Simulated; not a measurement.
# Cl (Cmce): notebook, part 2 of 3

## 3. Relaxation of cell and atoms, PBE, target pressure 2 GPa, at which the enthalpy is minimised

Input file input.yaml:

```yaml
crystal:
  lattice:
    - [3.145, -2.25, 0.0]
    - [3.145, 2.25, 0.0]
    - [0.0, 0.0, 8.21]
  atoms:
    - { symbol: Cl, position: [0.37, 0.63, 0.4] }
    - { symbol: Cl, position: [0.13, 0.87, 0.9] }
    - { symbol: Cl, position: [0.63, 0.37, 0.6] }
    - { symbol: Cl, position: [0.87, 0.13, 0.1] }
hamiltonian:
  xc: pbe
  pseudopotentials: { kind: paw }
kpoints:
  mp_grid: { grid: [7, 7, 4] }
scf:
  occupations: { method: fermi_dirac, width: 0.05 }
output:
  forces: true
  stress: true
  eigenvalues: true
relax:
  f_tol: 0.01
  max_steps: 40
  cell: { stress_tol: 0.05, p_target: 2.0 }
```

Potentials or basis: built-in PAW.

The run is started by

```console
$ dft run input.yaml --threads 2 --pin off --max-ram 5632MiB --backend cpu --events-out ev --progress --plain --runs-dir out
```

Log:

```text
Warning: RAYON_NUM_THREADS=2 ignored (pool sized by the plan → 2); use --threads N
Engine: dft, x86_64-unknown-linux-gnu
Pseudopotentials: kind: paw
Pseudopotential: Cl, paw, valence charge 7, recommended cutoff 420 eV (normal), Cl.paw
Functional definition: PBE
  parameter kappa = 0.804
  parameter beta = 0.06672455060314922
  exchange = pbe_x(kappa = kappa, mu = beta*pi^2/3)
  correlation = pbe_c(beta = beta)
Crystal: 4 atoms, lattice volume = 116.192 Å³
Basis set: ecut = 420 eV, 2299 PW (Γ), exchange–correlation on 54×54×120 points (8 copies of the dense FFT grid, shifted against one another)
Bands: 18, of which v1, the nominal top of the filled ones, is band 14 counted from 1 (13 counted from 0)
Symmetry: 8 space group operations
Space group: Cmce (ITA 64), of the structure as read, at distance tolerance 4.9e-5 Å
k-points: 48 of 196
Non-local potential: Cl, projectors of the file, l = 0: 2, l = 1: 2, l = 2: 2
PAW form: soft (Blöchl's): semilocal exchange-correlation on the pseudo side does not see the compensation charge
PAW one-centre angular grid: Cl, 110 points (default); XC on 64 Gauss nodes
Initial density: superposition of atomic densities (neutral atoms: chi_scale 0, normalization atom), corrected by the library's trained network
Initial wavefunctions: pseudopotential atomic-orbital guess
Functional: x = pbe(κ = 0.804, μ = 0.2195149727645171), c = pbe(β = 0.06672455060314922)
SCF iter   1: F=—  HF=-4317.903142 eV  |F-HF|=—  |Δ(HF+E_count)|=         —  Δρ=1.54e-3  dr2=1.25e-3  ethr=1.77e-3  ⟨swp⟩=6.5  Hψ=4842  notcnv=0
preconditioner: auto → Resta (q_TF=auto, 2.152 Å⁻¹)  ε∞=3.6  [insulator: Δε(μ)=2.480 eV  Ē_g=11.366 eV  σ=0.050 eV  W_gap=1.00  n_scr=22 (ndim 8)  ℏωp=18.2 eV  f_vac=0.021  D(μ)=0.00/eV (n_scr^D=0)  ε∞_Penn≈3.6]
SCF iter   2: F=—  HF=-4317.903855 eV  |F-HF|=—  |Δ(HF+E_count)|=   7.13e-4  Δρ=8.74e-4  dr2=4.51e-4  ethr=4.45e-6  ⟨swp⟩=2.0  Hψ=1763  notcnv=0
SCF iter   3: F=—  HF=-4317.903799 eV  |F-HF|=—  |Δ(HF+E_count)|=   5.57e-5  Δρ=2.27e-4  dr2=6.85e-5  ethr=1.61e-6  ⟨swp⟩=2.0  Hψ=1536  notcnv=0
SCF iter   4: F=—  HF=-4317.903783 eV  |F-HF|=—  |Δ(HF+E_count)|=   1.60e-5  Δρ=9.46e-5  dr2=9.26e-6  ethr=2.45e-7  ⟨swp⟩=2.1  Hψ=1346  notcnv=0
SCF iter   5: F=—  HF=-4317.903781 eV  |F-HF|=—  |Δ(HF+E_count)|=   2.45e-6  Δρ=1.37e-5  dr2=2.75e-7  ethr=3.31e-8  ⟨swp⟩=2.9  Hψ=1615  notcnv=0
SCF iter   6: F=-4317.903781 eV  HF=-4317.903781 eV  |F-HF|=1.32e-8  |Δ(HF+E_count)|=   2.88e-7  Δρ=5.42e-6  dr2=3.39e-8  ethr=3.57e-10  ⟨swp⟩=5.4  Hψ=4006  notcnv=0
SCF 1 converged in 6 iterations: F = -4317.903781 eV  dr2 = 3.39e-8
relax step   1: F+E_penalty+E_count = -4317.90378098 eV  Δ(F+E_penalty+E_count) = +0.000e0 eV  max|allowed force component| = 8.012e-2 eV/Å  Δτ_max = 0.0000 Å  P = +0.658 GPa  Ω = 116.192 Å³  (6 SCF iters, dr2 threshold 1.00e-7 eV, accepted)
Crystal: 4 atoms, lattice volume = 104.743 Å³
Basis set: ecut = 420 eV, 2055 PW (Γ), exchange–correlation on 54×54×120 points (8 copies of the dense FFT grid, shifted against one another)
Initial density: handed on by an earlier stage of this run
Initial wavefunctions: those handed on with the density
iter 1 solved again at ethr=2.15e-4 eV; its pass at ethr=3.10e-3 eV (dr2=6.02e-2 eV) is discarded
SCF iter   1: F=—  HF=-4317.865027 eV  |F-HF|=—  |Δ(HF+E_count)|=         —  Δρ=1.12e-2  dr2=5.96e-2  ethr=2.15e-4  ⟨swp⟩=1.0  Hψ=5762  notcnv=0
preconditioner: auto → Resta (q_TF=auto, 2.190 Å⁻¹)  ε∞=3.8  [insulator: Δε(μ)=2.540 eV  Ē_g=11.545 eV  σ=0.050 eV  W_gap=1.00  n_scr=22 (ndim 8)  ℏωp=19.2 eV  f_vac=0.000  D(μ)=0.00/eV (n_scr^D=0)  ε∞_Penn≈3.8]
SCF iter   2: F=—  HF=-4317.851467 eV  |F-HF|=—  |Δ(HF+E_count)|=   1.36e-2  Δρ=5.14e-3  dr2=1.10e-2  ethr=2.13e-4  ⟨swp⟩=3.0  Hψ=1440  notcnv=0
SCF iter   3: F=—  HF=-4317.849918 eV  |F-HF|=—  |Δ(HF+E_count)|=   1.55e-3  Δρ=8.47e-4  dr2=4.44e-4  ethr=3.94e-5  ⟨swp⟩=2.0  Hψ=1438  notcnv=0
SCF iter   4: F=—  HF=-4317.850067 eV  |F-HF|=—  |Δ(HF+E_count)|=   1.49e-4  Δρ=1.24e-4  dr2=1.22e-5  ethr=1.59e-6  ⟨swp⟩=2.0  Hψ=1481  notcnv=0
SCF iter   5: F=—  HF=-4317.850091 eV  |F-HF|=—  |Δ(HF+E_count)|=   2.44e-5  Δρ=2.11e-5  dr2=5.58e-7  ethr=4.37e-8  ⟨swp⟩=2.1  Hψ=1350  notcnv=0
[... 95 lines left out ...]
SCF iter   5: F=-4317.837393 eV  HF=-4317.837393 eV  |F-HF|=0.00e0  |Δ(HF+E_count)|=  2.73e-11  Δρ=2.53e-8  dr2=2.95e-13  ethr=1.00e-12  ⟨swp⟩=1.0  Hψ=864  notcnv=0
iter 6 did not close the SCF: its close was put off for the readings that it lacked (scf_convergence_deferred on its scf_iter line)
SCF iter   6: F=-4317.837393 eV  HF=-4317.837393 eV  |F-HF|=9.09e-13  |Δ(HF+E_count)|=  9.09e-13  Δρ=4.08e-9  dr2=1.89e-14  ethr=1.00e-12  ⟨swp⟩=1.0  Hψ=864  notcnv=0
iter 7 did not close the SCF: its close was put off for the readings that it lacked (scf_convergence_deferred on its scf_iter line)
SCF iter   7: F=-4317.837393 eV  HF=-4317.837393 eV  |F-HF|=0.00e0  |Δ(HF+E_count)|=  9.09e-13  Δρ=2.43e-9  dr2=8.07e-15  ethr=1.00e-12  ⟨swp⟩=1.0  Hψ=864  notcnv=0
SCF iter   8: F=-4317.837393 eV  HF=-4317.837393 eV  |F-HF|=9.09e-13  |Δ(HF+E_count)|=  9.09e-13  Δρ=4.00e-10  dr2=1.45e-16  ethr=1.00e-12  ⟨swp⟩=1.0  Hψ=1920  notcnv=0
SCF 9 converged in 8 iterations: F = -4317.837393 eV  dr2 = 1.45e-16
relax step   9: F+E_penalty+E_count = -4317.83739341 eV  Δ(F+E_penalty+E_count) = +1.191e-4 eV  max|allowed force component| = 2.916e-3 eV/Å  Δτ_max = 0.0000 Å  P = +2.005 GPa  Ω = 101.528 Å³  stress off target by 2.27e-2 GPa  SCF on the basis re-selected at this cell (its energy is not comparable with the rows above)  (8 SCF iters)
basis re-selected at this cell: Δ(F+E_penalty+E_count) = +1.191e-4 eV, ΔP = +0.000 GPa vs the last step (what re-selecting the basis moved, of the pressure what is left beyond the Pulay correction that the steps carried, after the strain that the cell walked since its last selection, with what the two solves' SCF thresholds leave and, on support functions, any second-order correction that the steps lacked; it is no measure of the basis error at this ecutwfc). The dense FFT grid was sized anew with the basis: this SCF ran on 27×27×54 points, the steps before it on 27×27×60, so part of this shift can come from that change (see relax.cell in the input reference). This SCF's stress stands 2.27e-2 GPa from its target on what of the cell is left free (relax.cell.stress_tol is 5.00e-2 GPa) and its largest allowed force component is 2.92e-3 eV/Å (relax.f_tol is 1.00e-2 eV/Å): within both
SCF converged after 8 iterations
Free energy (F): -4317.837393 eV
Harris-Foulkes:  -4317.837393 eV  (|F-HF|=9.09e-13)
Internal energy: -4317.837393 eV  (E = F + TS)
E sigma→0 (E₀):  -4317.837393 eV
Fermi energy:    2.777240 eV
--- Per-component energies (eV) ---
  E_band       = -118.824402
  E_kinetic    = 639.587950
  E_local      = -1006.462132  (includes V_loc(G=0)·N_el)
  E_nonlocal   = 114.786115
  E_hartree    = 301.444626
  E_xc         = -425.303914
  E_vxc        = -483.751559  (∫ρ·V_xc dr)
  E_paw        = -2635.604469  (= ΣΔE_a)
  E_vpaw       = 14.125600  (= ΣTr[D̂ρ^β])
  E_aug_tail   = 0.000371  (compensation charges beyond the density's cutoff)
  E_ewald      = -1306.285941
  E_smearing   = -0.000000  (= −TS)
  E_closure    = 0.000000  (closes the sum)
  Σ components = -4317.837393   (vs F -4317.837393, Δ=0.00e0)
--- Forces (eV/Å), atoms counted from 1 ---
  atom   1  Cl    -0.00000000    -0.00002397    -0.00291636
  atom   2  Cl     0.00000000     0.00002397    -0.00291636
  atom   3  Cl     0.00000000     0.00002397     0.00291636
  atom   4  Cl    -0.00000000    -0.00002397     0.00291636
  max |Σ_I F_I| component: 0.00e0 eV/Å
--- Stress (GPa, compression-positive) ---
        2.022739       0.000000       0.000000
        0.000000       1.998487       0.000000
        0.000000       0.000000       1.994770
  P = ⅓ Tr σ = 2.0053 GPa (20.053 kbar)
--- Band table (eV; the first three rows and the last of 48) ---
  k-point 0: bands = ["-15.1587", "-14.7263", "-11.5275", "-10.3889", "-4.1418", "-2.5702", "-0.8947", "-0.7445", "-0.6027", "-0.4169", "0.6104", "1.2556", "1.4906", "1.7020", "3.8580", "4.7543", "8.7107", "8.8825"]
  k-point 1: bands = ["-15.1052", "-14.8021", "-11.3619", "-10.5625", "-3.9319", "-2.8542", "-0.7970", "-0.6022", "-0.5778", "-0.4467", "0.5812", "1.0962", "1.5244", "1.6736", "3.9505", "4.5779", "8.8688", "9.0364"]
  k-point 2: bands = ["-14.9644", "-14.9644", "-10.9663", "-10.9663", "-3.4207", "-3.4207", "-0.5962", "-0.5962", "-0.5147", "-0.5147", "0.7515", "0.7515", "1.6017", "1.6017", "4.2247", "4.2247", "9.1066", "9.1066"]
  k-point 47: bands = ["-14.7097", "-14.7097", "-10.8339", "-10.8339", "-3.4302", "-3.4302", "-2.1715", "-2.1715", "-1.1613", "-1.1613", "0.8196", "0.8196", "0.8593", "0.8593", "4.2289", "4.2289", "10.8056", "10.8056"]
--- Relaxed structure (8 steps of the walk, 7 accepted, 1 SCFs on fresh bases) ---
  F+E_penalty+E_count = -4317.83739341 eV   max|allowed force component| = 2.916e-3 eV/Å   (the final SCF, on the basis selected at the relaxed cell)
  cell:  # Å, volume = 101.5281 Å³
    - [3.194428494594948, -1.9875810810620878, 0.0]
    - [3.194428494594948, 1.9875810810620878, 0.0]
    - [0.0, 0.0, 7.995360747265478]
  atoms:
    - { symbol: Cl, position: [0.37174799939368974, 0.6282520006063103, 0.3898705013027873] }
    - { symbol: Cl, position: [0.12825200060631026, 0.8717479993936897, 0.8898705013027874] }
    - { symbol: Cl, position: [0.6282520006063103, 0.37174799939368974, 0.6101294986972128] }
    - { symbol: Cl, position: [0.8717479993936897, 0.12825200060631026, 0.11012949869721284] }
```

Run time: 9.3 s. Hardware: 2 threads of AMD EPYC 9R45 (Zen 5), shared host; peak memory 0.48 GiB.

What came out:

```
Free energy                                            : -4317.8374 eV
Relaxed volume                                         : 25.38 Å³/atom
Relaxed cell                                           : a = 3.762 Å, b = 3.762 Å, c = 7.995 Å, α = 90.00°, β = 90.00°, γ = 63.78°
Space group after relaxing (to 0.05 Å)                 : Cmce (No. 64)
Energy change on relaxing (the enthalpy is what falls) : +16.6 meV/atom
Ionic steps                                            : 8
Pressure after relaxing                                : 2.0 GPa
Band gap on the k mesh                                 : 2.16 eV, direct
```

Forces in eV/Å, atoms in the order of the input:
```
Cl   0.000  0.000 -0.003
Cl   0.000  0.000 -0.003
Cl   0.000  0.000  0.003
Cl   0.000  0.000  0.003
```

The path:
| step | energy change (eV) | largest force (eV/Å) | volume (Å³) |
| --- | --- | --- | --- |
| 1 | 0.0000 | 0.0976 | 116.19 |
| 2 | 0.0537 | 0.1989 | 104.74 |
| 3 | 0.1139 | 0.1254 | 99.10 |
| 4 | 0.0860 | 0.0373 | 100.67 |
| 5 | 0.0714 | 0.0714 | 101.24 |
| 6 | 0.0669 | 0.0044 | 101.48 |
| 7 | 0.0663 | 0.0028 | 101.53 |
| 8 | 0.0664 | 0.0029 | 101.53 |

Final structure:
```
Cl
1.0
     3.19443   -1.98758    0.00000
     3.19443    1.98758    0.00000
     0.00000    0.00000    7.99536
Cl
4
Direct
  0.37175 0.62825 0.38987
  0.12825 0.87175 0.88987
  0.62825 0.37175 0.61013
  0.87175 0.12825 0.11013
```

Levels at points of the mesh, in eV from the valence-band top:
```tsv
k point	band 11	band 12	band 13	band 14	band 15	band 16	band 17	band 18
(0.00, 0.00, 0.00)	-1.09	-0.45	-0.21	0.00	2.16	3.05	7.01	7.18
(0.00, 0.00, -0.50)	-0.95	-0.95	-0.10	-0.10	2.52	2.52	7.40	7.40
```

Caveat: odd divisions of the mesh miss points on the zone boundary, where band edges often lie, so the gap on the mesh can be too wide; the plane-wave basis is chosen anew once the cell has moved, so the energies of steps on either side of that aren't comparable.

## 4. Relaxation of cell and atoms, PBE, target pressure 5 GPa, at which the enthalpy is minimised

Edit input.yaml of step 3 so:

```diff
@@ -21,2 +21,6 @@
   eigenvalues: true
+  write_density: true
+  write_potential: true
+  elf: true
+  volumetric_format: npy
 relax:
@@ -24,2 +28,2 @@
   max_steps: 40
-  cell: { stress_tol: 0.05, p_target: 2.0 }
+  cell: { stress_tol: 0.05, p_target: 5.0 }
```

The run is started by

```console
$ dft run input.yaml --threads 2 --pin off --max-ram 5632MiB --backend cpu --events-out ev --progress --plain --runs-dir out
```

Run time: 11 s. Hardware: 2 threads of AMD EPYC 9R45 (Zen 5), shared host; peak memory 0.48 GiB.

Results (log left out):

| Property | Result |
| --- | --- |
| Free energy | -4317.5644 eV |
| Relaxed volume | 22.05 Å³/atom |
| Relaxed cell | a = 3.532 Å, b = 3.532 Å, c = 7.799 Å, α = 90.00°, β = 90.00°, γ = 65.01° |
| Space group after relaxing (to 0.05 Å) | Cmce (No. 64) |
| Energy change on relaxing (the enthalpy is what falls) | +84.8 meV/atom |
| Ionic steps | 9 |
| Pressure after relaxing | 5.0 GPa |
| Largest force after relaxing | 0.005 eV/Å |
| Band gap on the k mesh | 2.08 eV, indirect (least direct gap 2.10 eV) |

Forces on the atoms (eV/Å):
```
Cl   0.000 -0.001  0.005
Cl   0.000  0.001  0.005
Cl   0.000  0.001 -0.005
Cl   0.000 -0.001 -0.005
```

The path:
```
step  energy change (eV)  largest force (eV/Å)  volume (Å³)
   1              0.0000                0.0976       116.19
   2              0.1006                0.2772       101.29
   3              0.3305                0.1817        89.23
   4              0.3550                0.1941        88.13
   5              0.3282                0.2055        88.69
   6              0.3455                0.0114        87.99
   7              0.3491                0.0071        87.87
   8              0.3391                0.0050        88.19
   9              0.3394                0.0048        88.19
```

Final structure:
```
CELL_PARAMETERS angstrom
2.97876 -1.89800 0.00000
2.97876 1.89800 0.00000
0.00000 0.00000 7.79929
ATOMIC_POSITIONS crystal
Cl 0.36290 0.63710 0.38751
Cl 0.13710 0.86290 0.88751
Cl 0.63710 0.36290 0.61249
Cl 0.86290 0.13710 0.11249
```

Levels at points of the mesh, in eV from the valence-band top:
| k point | band 12 | band 13 | band 14 | band 15 | band 16 | band 17 |
| --- | --- | --- | --- | --- | --- | --- |
| (0.00, 0.00, 0.00) | -0.63 | -0.17 | 0.00 | 2.10 | 3.07 | 7.30 |
| (0.00, 0.00, -0.50) | -1.21 | -0.08 | -0.08 | 2.48 | 2.48 | 7.76 |

Caveat: the volume moved by over 15 %; odd divisions of the mesh miss points on the zone boundary, where band edges often lie, so the gap on the mesh can be too wide; the plane-wave basis is chosen anew once the cell has moved, so the energies of steps on either side of that aren't comparable.

(Continued in part 3 of 3.)
